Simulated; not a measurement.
# CrB2 under changes of volume

One of the cells (7.817 Å³/atom); the others are scaled copies at fixed shape and fractional positions:

```
Cr B
1.0
     2.97000    0.00000    0.00000
    -1.48500    2.57210    0.00000
     0.00000    0.00000    3.07000
Cr B
1 2
Cartesian
  0.0000 0.0000 0.0000
  1.4850 0.8574 1.5350
  0.0000 1.7147 1.5350
```

* Program: an electronic-structure code
* Functional: LDA
* Potentials or basis: all-electron LAPW, scalar-relativistic
* Cutoff: 298 eV (chosen from the basis error)
* Basis error allowed: 0.002 eV/atom
* k mesh: 10 × 10 × 9
* Occupations: fermi-dirac, width 0.05 eV
* Spin: collinear spin, ferromagnetic start
* Starting moments: [3.0, 0.0, 0.0] μB

| volume (Å³/atom) | energy over the lowest point (meV/atom) | pressure (GPa) | moment (μB per cell) |
| --- | --- | --- | --- |
| 7.348 | 0.00 | -4.4 | 0.52 |
| 7.505 | 7.38 | -10.3 | 0.58 |
| 7.661 | 20.21 | -15.4 | 0.69 |
| 7.817 | ? | ? | ? |
| 7.974 | 58.32 | -23.7 | 0.99 |
| 8.130 | 82.92 | -27.0 | 1.14 |
| 8.286 | 110.76 | -30.3 | 1.24 |

Q: What does the run at 7.817 Å³/atom give?

A: Energy over the lowest point 37.26 meV/atom; pressure -19.7 GPa; moment 0.86 μB per cell.

Worked out: A Birch-Murnaghan fit of order 3 (a polynomial in V^(-2/3)) to the other rows has its minimum at 7.22 Å³/atom, just outside them, with B0 = V·E''(V) = 296 GPa and B' = 4.4 at fixed shape and positions, which overstates the stiffness. It gives 37.14 meV/atom at 7.817 Å³/atom, against the run's 37.26, and -dE/dV = -19.6 GPa, against -19.7. A parabola through the other rows of the moment, of slope 0.818 μB per Å³/atom there, gives 0.84 μB, against the run's 0.86.

Energies are extrapolated to zero smearing.

Caveats: a cell with one magnetic atom can't hold antiferromagnetic order, which such compounds often take.

Cost: 7 timed runs behind this (LDA single point; inputs of 3 atoms) needed 7 to 8.1 s of wall time each (median 7.3 s), on 4 threads of Arm Neoverse V1. Launch command: `dft run input.yaml --threads 4 --pin off --max-ram 12288MiB --backend cpu --events-out ev --progress --plain --runs-dir out`. The hosts were shared with other jobs. The program was a development build.
